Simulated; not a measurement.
Runs of the program on SnP. Symmetry: I4mm, No. 107, tetragonal system. Conventional cell: a = 3.841 Å, b = 3.841 Å, c = 6.070 Å, α = 90.00°, β = 90.00°, γ = 90.00°. Sn (site symmetry 4mm) has 5 P at 2.61 to 2.75 Å as nearest neighbours. Around P (site symmetry 4mm) lie 5 Sn at 2.61 to 2.75 Å. The cell comes from a database or a generator and needn't be the stable form of this composition.

| task | level | spin | cell | k mesh | cutoff (eV) | smearing | basis error allowed | mesh quality | gap on the mesh (eV) | pressure (GPa) | largest force (eV/Å) |
| --- | --- | --- | --- | --- | --- | --- | --- | --- | --- | --- | --- |
| single point | PBE | off | as given | 10 × 10 × 10 | 227 | gaussian 0.05 eV | 0.001 eV/atom | not flagged | none | 1.4 | 0.13 |
| single point | PBE | off | as given | 4 × 4 × 4 | 188 | fermi-dirac 0.02 eV | 0.004 eV/atom | coarse | none | 1.5 | 0.20 |
| relaxation of cell and atoms | LDA | collinear, ferromagnetic start | relaxed from: volume scaled by 1.08 | 10 × 10 × 10 | - | tetrahedron | 0.001 eV/atom | not flagged | none | 0.0 | - |
| single point | LDA | off | as given | 10 × 10 × 10 | 227 | gaussian 0.02 eV | 0.001 eV/atom | not flagged | none | (b) | (a) |

Alike in all rows: potentials or basis all-electron LAPW, scalar-relativistic.

Q: Estimate the missing entries.

A: (a) 0.05; (b) -3.2.

Caveats: some runs use coarse meshes; the k mesh is thin for a metal, which can move the energy by tens of meV per atom (some runs); with tetrahedron occupations forces and stress needn't match the slope of the energy (some runs); the starting moments weren't kept (some runs).

A k mesh can miss the band edges, and the runs leave out spin-orbit coupling on Sn.

A gap of «none» marks a metal or a gap under the smearing width.

Wall times with 2 atoms in the input: PBE single point (2 runs), 5.5 to 47 s each; LDA single point, 41 s; LDA cell relaxation, 4 min. They ran on one thread of Intel Xeon at 2.7 GHz. Launch command: `dft run input.yaml --threads 1 --pin off --max-ram 3072MiB --backend cpu --events-out ev --progress --plain --runs-dir out`. Each time covers all that its run computed. The hosts were shared, and the program was a development build.
